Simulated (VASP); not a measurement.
**SmCu under changes of volume**

One of the cells (22.273 Å³/atom); the others are scaled copies at fixed shape and fractional positions:

```
CELL_PARAMETERS angstrom
3.54490 0.00000 0.00000
0.00000 3.54490 0.00000
0.00000 0.00000 3.54490
ATOMIC_POSITIONS crystal
Sm 0.50000 0.50000 0.50000
Cu 0.00000 0.00000 0.00000
```

The cell comes from a database or a generator and needn't be the stable form of this composition.

| Property | Result |
| --- | --- |
| Program | VASP 6.6.1 |
| Functional | PBE |
| Potentials or basis | VASP PAW PBE potentials, release 64 (Sm, Cu) |
| Cutoff | 520 eV |
| k mesh | 8 × 8 × 8 |
| Occupations | fermi-dirac, width 0.05 eV |
| Spin | collinear spin, ferromagnetic start |
| Starting moments | [5.0, 0.6] μB |

| volume (Å³/atom) | energy over the lowest point (meV/atom) | pressure (GPa) | moment (μB per cell) |
| --- | --- | --- | --- |
| 20.526 | 59.75 | 7.4 | 5.95 |
| 20.963 | 41.49 | 6.0 | 5.97 |
| 21.400 | 27.00 | 4.6 | 5.99 |
| 22.273 | ? | ? | ? |
| 22.710 | 2.67 | 1.3 | 6.06 |
| 23.147 | 0.00 | 0.4 | 6.07 |

Task: What does the run at 22.273 Å³/atom give?

Result: Energy over the lowest point 7.87 meV/atom; pressure 2.4 GPa; moment 6.04 μB per cell.

Worked out: A Birch-Murnaghan fit of order 3 (a polynomial in V^(-2/3)) to the other rows has its minimum at 23.44 Å³/atom, just outside them, with B0 = V·E''(V) = 43 GPa and B' = 4.1. It gives 7.89 meV/atom at 22.273 Å³/atom, against the run's 7.87, and -dE/dV = 2.4 GPa, against 2.4. A straight line through the other rows of the moment, of slope 0.0477 μB per Å³/atom, gives 6.03 μB, against the run's 6.04.

Energies are extrapolated to zero smearing.

Caveats: the magnetic or orbital state may not be the lowest; without U or exact exchange the f levels are misplaced, which can close gaps and shift moments and volumes.

Run times: 6 timed runs behind this (PBE equation of state; inputs of 2 atoms) took 3.1 to 3.8 min of wall time each (median 3.3 min), on one MPI rank of AMD EPYC 7R13 (Zen 3). Launch command: `mpirun -np 1 vasp_std > vasp.out`. The hosts were shared with other jobs.
